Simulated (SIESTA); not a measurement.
The system is Cu2Se (Berzelianite).

```
Se Cu
1.0
     0.00000    2.92000    2.92000
     2.92000    0.00000    2.92000
     2.92000    2.92000    0.00000
Se Cu
1 2
Direct
  0.00000 0.00000 0.00000
  0.50000 0.50000 0.50000
  0.75000 0.75000 0.75000
```

| Quantity | Value |
| --- | --- |
| Program | SIESTA 5.4.2 |
| Task | single point |
| Functional | PBE |
| Potentials or basis | PseudoDojo 0.4 standard (PBE files) |
| Basis | DZP (energy shift 0.003 Ry; two zetas on semicore shells) |
| Grid cutoff | 800 Ry |
| Energy shift | 0.003 Ry |
| k mesh | 8 × 8 × 8 |
| Occupations | fermi-dirac, width 0.05 eV |
| Spin | no spin polarisation |

On this cell: pressure -1.4 GPa; largest force zero by symmetry; band gap on the k mesh none (metal or under the smearing width).

The same run follows on a disturbed copy (atoms moved at random, drawn with an rms of 0.05 Å):

```
Se Cu
1.0
     0.00000    2.92000    2.92000
     2.92000    0.00000    2.92000
     2.92000    2.92000    0.00000
Se Cu
1 2
Direct
  0.99452 0.00529 0.00032
  0.49788 0.50486 0.50589
  0.76971 0.73837 0.75024
```

Question: What changes?

Answer: The energy (extrapolated to zero smearing) moves by +6.2 meV/atom; pressure -1.1 GPa; largest force 0.429 eV/Å; band gap on the k mesh none (metal or under the smearing width).

Forces in eV/Å, atoms in the order of the input:
```
Se  -0.125  0.172  0.019
Cu  -0.158  0.133  0.078
Cu   0.283 -0.308 -0.096
```

Stress tensor (GPa, compression positive):
```
-1.16 -0.21  0.09
-0.21 -1.20  0.46
 0.09  0.46 -1.06
```

Caveats: short orbitals over semicore shells can move pressures by several GPa; the basis of atomic orbitals isn't converged, which shifts pressures, moduli and gaps; the run has no spin polarisation.

Timing: of two timed runs behind this (PBE single point; inputs of 3 atoms), the shorter needed 52 s of wall time and the longer 54 s, on one thread of Arm Neoverse V2. Launch command: `siesta < Cu2Se.fdf > Cu2Se.out 2>&1`. The hosts were shared with other jobs.
